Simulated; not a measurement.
Crystal: CrAgO2.

```
Ag Cr O
1.0
     1.49250    0.86170    6.17000
    -1.49250    0.86170    6.17000
     0.00000   -1.72339    6.17000
Ag Cr O
1 1 2
Cartesian
  0.0000 0.0000 0.0000
  0.0000 0.0000 9.2550
  0.0000 0.0000 16.4387
  0.0000 0.0000 2.0713
```

* Program: an electronic-structure code
* Task: single point
* Functional: PBE
* Potentials or basis: all-electron LAPW, scalar-relativistic
* Cutoff: 404 eV (chosen from the basis error)
* Basis error allowed: 0.001 eV/atom
* k mesh: 10 × 10 × 10
* Occupations: fermi-dirac, width 0.05 eV
* Spin: collinear spin, ferromagnetic start
* Starting moments: [0.0, 3.0, 0.0, 0.0] μB

On this cell: pressure 4.3 GPa; largest force 0.601 eV/Å; net moment 3.00 μB per cell; site moments Ag +0.03; Cr +2.66; O +0.01 μB; band gap on the k mesh 0.64 eV, indirect (least direct gap 1.00 eV).

The same run follows on a disturbed copy (atoms moved at random, drawn with an rms of 0.05 Å):

```
Ag Cr O
1.0
     1.49250    0.86170    6.17000
    -1.49250    0.86170    6.17000
     0.00000   -1.72339    6.17000
Ag Cr O
1 1 2
Direct
  0.01574 0.97568 0.00447
  0.49167 0.49621 0.51005
  0.88017 0.89371 0.89005
  0.10871 0.11381 0.10817
```

Q: What does the disturbed cell give?

A: The energy moves by +8.4 meV/atom; pressure 3.9 GPa; largest force 0.994 eV/Å; net moment 3.00 μB per cell; site moments Ag +0.03; Cr +2.65; O +0.01 μB; band gap on the k mesh 0.71 eV, indirect (least direct gap 1.00 eV).

Forces in eV/Å, atoms in the order of the input:
```
Ag  -0.101  0.032  0.210
Cr  -0.133  0.393 -0.116
O    0.183 -0.156 -0.964
O    0.051 -0.269  0.870
```

Stress tensor (GPa, compression positive):
```
 2.38 -0.17  0.50
-0.17  2.71  0.39
 0.50  0.39  6.74
```

Caveats: a cell with one magnetic atom can't hold antiferromagnetic order, which such compounds often take.

A k mesh can miss the band edges.

Of two timed runs behind this (PBE single point; inputs of 4 atoms), the shorter took 64 s of wall time and the longer 13 min, on 4 threads of Intel Xeon at 2.7 GHz. Launch command: `dft run input.yaml --threads 4 --pin off --max-ram 12288MiB --backend cpu --events-out ev --progress --plain --runs-dir out`. The hosts were shared, and the program was a development build.
